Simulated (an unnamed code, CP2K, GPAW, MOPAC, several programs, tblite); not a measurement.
Many methods on one cell: WO3 (P4/nmm)

An 8-atom cell of WO3 started from a crystallographic database, relaxed with r2SCAN in the unnamed code, was computed with several methods. The symmetry is P4/nmm (No. 129, tetragonal); conventional cell a = 5.300 Å, c = 3.969 Å, 13.94 Å³ an atom. W is surrounded by 6 O at 1.74–2.23 Å; O is surrounded by 2 W at 1.89 Å; O is surrounded by 2 W at 1.74–2.23 Å. (Simulation; spin polarisation is off.)

```cif
data_structure
_symmetry_space_group_name_H-M 'P4/nmm:1'
_symmetry_Int_Tables_number 129
_cell_length_a 5.3005
_cell_length_b 5.3005
_cell_length_c 3.9694
_cell_angle_alpha 90.000
_cell_angle_beta 90.000
_cell_angle_gamma 90.000
_cell_volume 111.52
loop_
_atom_site_label
_atom_site_type_symbol
_atom_site_symmetry_multiplicity
_atom_site_Wyckoff_symbol
_atom_site_fract_x
_atom_site_fract_y
_atom_site_fract_z
_atom_site_occupancy
W1 W 2 c 0.50000 0.00000 0.93004 1
O1 O 4 d 0.25000 0.75000 0.00000 1
O2 O 2 c 0.50000 0.00000 0.49189 1
```

Gaps and times are for a single point on this cell; volume and bulk modulus come from each method's own relaxation or energy curve at fixed shape, which is too stiff where a cell has free coordinates or axes. Times are rough, from shared hosts (Arm Neoverse V1), and each method has its own mesh and cell size. A double dagger marks a value from a curve with shape and coordinates held. A star marks a curve whose lowest point is an end point. PM6 (MOPAC), PM7 (MOPAC), GFN1-xTB (tblite), GFN2-xTB (tblite) treat a cluster of cells at its zone centre, which samples few k points: where these miss a band edge, the gap comes out too large for that reason alone. Gaps from k meshes are read at a limited set of points (mesh, symmetry points, PBE's band edges), so each method's own least gap may be somewhat smaller. xTB and the PM methods were fitted mostly to molecules, and can miss a solid's gap by electronvolts. Minimal bases can be far off for gaps. GLLB-SC's gap includes the derivative discontinuity. d marks a direct gap, i an indirect one (no mark: not told apart), a dash a value that wasn't computed or didn't pass its checks.

```
                              method              kind  gap (eV)  own volume (Å³/atom)  bulk modulus (GPa)  atoms computed  processor time
light PBE (260 eV and a coarse mesh)  light plane-wave    0.57 i                     –                   –               8           1.9 s
                   GFN1-xTB (tblite)     tight binding      1.29                     –                   –              96
                         PM7 (MOPAC)    semi-empirical     10.81                     –                   –              96
                   GFN2-xTB (tblite)     tight binding      0.87               15.53*‡                66*‡              96
                      PBE/SZV (CP2K)       small basis    0.24 i                     –                   –               8
                                 PBE         semilocal    0.64 i                 14.33                220‡               8            14 s
                         PM6 (MOPAC)    semi-empirical      6.54                     –                   –              96
                              r2SCAN         semilocal    0.94 i                 13.94                243‡               8            32 s
                     PBE/DZVP (CP2K)       small basis    0.52 i                     –                   –               8
                      GLLB-SC (GPAW)   model potential      2.10                     –                   –               8
```

Against r2SCAN (0.94 eV) and with closed or daggered gaps left aside, the nearest gap at the points sampled is that of GFN2-xTB (tblite) (-0.07 eV) and the farthest that of PM7 (MOPAC) (+9.87 eV). r2SCAN is only a yardstick of convenience: semilocal gaps usually lie below measured ones, which GLLB-SC and hybrids aim to mend.

Volumes against r2SCAN's: PBE +2.8 %.

Spin-orbit coupling is left out, which matters wherever the heavy atoms make up the band edges.
